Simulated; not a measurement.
**How much do the gradients of SeO2 depend on the method?**

Cell: a structure deposited in the COD, its atoms then relaxed with PBE in this cell.

```cif
data_SeO2
_symmetry_space_group_name_H-M 'Pmc2_1'
_symmetry_Int_Tables_number 26
_cell_length_a 5.0710
_cell_length_b 4.4832
_cell_length_c 14.9672
_cell_angle_alpha 90.000
_cell_angle_beta 90.000
_cell_angle_gamma 90.000
loop_
_atom_site_label
_atom_site_type_symbol
_atom_site_symmetry_multiplicity
_atom_site_Wyckoff_symbol
_atom_site_fract_x
_atom_site_fract_y
_atom_site_fract_z
Se1 Se 2 b 0.5000 0.0392 0.0036
Se3 Se 2 b 0.5000 0.5108 0.2516
Se5 Se 2 a 0.0000 0.0982 0.6906
Se7 Se 2 a 0.0000 0.3415 0.4387
O9 O 2 b 0.5000 0.5999 0.4853
O11 O 4 c 0.2499 0.6182 0.1705
O15 O 2 a 0.0000 0.4748 0.3362
O17 O 2 a 0.0000 0.0390 0.0886
O19 O 4 c 0.2510 0.0581 0.4202
O23 O 2 b 0.5000 0.1532 0.2275
```

One atom of each set is listed.

First run. Level of theory: DFT, PBE, plane waves and PAW, scalar-relativistic, 420 eV cutoff, Γ-centred 5×5×2 k-points, Fermi–Dirac smearing 0.02 eV.

| site | V_zz (10²¹ V/m²) | η |
| --- | --- | --- |
| Se1 | -36.3 | 0.24 |
| Se3 | -36.5 | 0.25 |
| Se5 | -36.8 | 0.23 |
| Se7 | -36.2 | 0.25 |
| O9 | 13.47 | 0.31 |
| O11 | 14.34 | 0.96 |
| O15 | 13.56 | 0.33 |
| O17 | 13.59 | 0.25 |
| O19 | 14.20 | 0.98 |
| O23 | 13.75 | 0.31 |

Second run. The same atoms and settings, except that the functional is r2SCAN and the cutoff is 500 eV.

Q: What does the second run give?

A: 

| site | V_zz | η | change of V_zz |
| --- | --- | --- | --- |
| Se1 | -39.0 | 0.24 | -2.67 |
| Se3 | -39.1 | 0.25 | -2.54 |
| Se5 | -39.3 | 0.23 | -2.54 |
| Se7 | -38.7 | 0.25 | -2.54 |
| O9 | 14.23 | 0.30 | +0.76 |
| O11 | 14.99 | 0.99 | +0.65 |
| O15 | 14.34 | 0.32 | +0.78 |
| O17 | 14.43 | 0.25 | +0.84 |
| O19 | -14.86 | 1.00 | – |
| O23 | 14.52 | 0.29 | +0.77 |

The largest change of V_zz along a kept axis is on Se1, from -36.3 to -39.0. In per cent, |V_zz| changes by +7 on Se, +5 to +6 on O (all sites that start above 0.5, bar those whose gradient vanishes or changes sign or whose main axis turns by over 40°). On O19 the largest principal value lies along another axis in the second run, so the two V_zz can't be compared directly.

The database entry as given showed forces above 3 eV/Å or a pressure above 30 GPa, though relaxing it moves no atom far.
For the second run: The largest force is 0.9 eV/Å, so the atoms aren't at the calculated equilibrium and relaxing them would move these values.

Of two timed runs behind this (inputs of 24 atoms), the shorter took 4.7 min of wall time and the longer 8.7 min, on one thread of Arm Neoverse V2. Launch command: `dft run input.yaml --threads 1 --pin off --max-ram 3072MiB --backend cpu --events-out ev --progress --plain --runs-dir out`. The hosts were shared, so the times are rough. The program was a development build.
